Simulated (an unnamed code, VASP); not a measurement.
Given: the input of a run of the unnamed code on InSe2.

Contents of input.yaml:

```yaml
crystal:
  lattice:
    - [3.894893, 0.0, 0.0]
    - [0.0, 3.894893, 0.0]
    - [0.0, 0.0, 9.626231]
  atoms:
    - { symbol: In, position: [0.492717, 0.010002, 0.292122] }
    - { symbol: In, position: [-0.005988, 0.50633, 0.705051] }
    - { symbol: Se, position: [0.492032, 0.505031, -0.00166] }
    - { symbol: Se, position: [0.005396, -0.005694, -0.000598] }
    - { symbol: Se, position: [0.500563, 0.010867, 0.635871] }
    - { symbol: Se, position: [0.000475, 0.499539, 0.367233] }
hamiltonian:
  xc: pbe
  pseudopotentials: { kind: paw }
kpoints:
  mp_grid: { grid: [7, 7, 3] }
scf:
  occupations: { method: fermi_dirac, width: 0.05 }
output:
  forces: true
  stress: true
  eigenvalues: true
```

Potentials or basis: unnamed-code PAW.

The run is started by

```bash
$ dft run input.yaml --threads 2 --pin off --max-ram 5120MiB --backend cpu --events-out ev --progress --plain --runs-dir out
```

Task: Translate it to VASP 6.6.1. Potentials there: VASP PAW PBE potentials, release 64 (In_d, Se).

Result: As run (the cutoff follows the program's own potentials):

File INCAR:

```
ALGO = Normal
EDIFF = 1E-7
ENCUT = 520
GGA = PE
ISIF = 2
ISMEAR = -1
LASPH = True
LCHARG = False
LREAL = False
LWAVE = False
NBANDS = 34
NELM = 100
PREC = Accurate
SIGMA = 0.05
```

File KPOINTS:

```
k-points
0
Gamma
  7 7 3
```

POSCAR

```
InSe2
1.0
    3.8948930000      0.0000000000      0.0000000000
    0.0000000000      3.8948930000      0.0000000000
    0.0000000000      0.0000000000      9.6262310000
In Se
2 4
Direct
    0.4927170000      0.0100020000      0.2921220000
   -0.0059880000      0.5063300000      0.7050510000
    0.4920320000      0.5050310000     -0.0016600000
    0.0053960000     -0.0056940000     -0.0005980000
    0.5005630000      0.0108670000      0.6358710000
    0.0004750000      0.4995390000      0.3672330000
```

Potentials or basis: VASP PAW PBE potentials, release 64 (In_d, Se).

Command:

```bash
$ cat potpaw_PBE.64/In_d/POTCAR potpaw_PBE.64/Se/POTCAR > POTCAR
$ mpirun -np 1 vasp_std > vasp.out
```

Both were run:

|  | VASP | unnamed code | unnamed code less VASP |
| --- | --- | --- | --- |
| gap on the k mesh at the Fermi level (eV) | none | none | - |
| pressure (GPa) | 0.0 | 0.0 | -0.02 |
| largest component of the traceless stress (GPa) | 0.72 | 0.74 | +0.017 |
| rms of the force components (eV/Å) | 0.094 | 0.093 | -0.0007 |

Atom by atom the forces differ by 0.001 eV/Å (rms over components). A gap of «none» marks a metal or a gap that the smearing closes. The functional is the same, so the differences come from potentials, cutoffs and numerics. The two sets of potentials don't hold the same shells in valence.

How long it took:

|  | unnamed code | VASP |
| --- | --- | --- |
| wall time | 57 s | not given |
| run on | 2 threads | 1 core |
| processor | Intel Xeon at 2.5 GHz (Skylake/Cascade Lake) | Intel Xeon Platinum 8488C (Sapphire Rapids) |
| launch command | `dft run input.yaml --threads 2 --pin off --max-ram 5120MiB --backend cpu --events-out ev --progress --plain --runs-dir out` | `mpirun -np 1 vasp_std > vasp.out` |

Each run was timed once on a shared host, so it is rough. A run may also have computed things that aren't shown. The unnamed code was a development build.
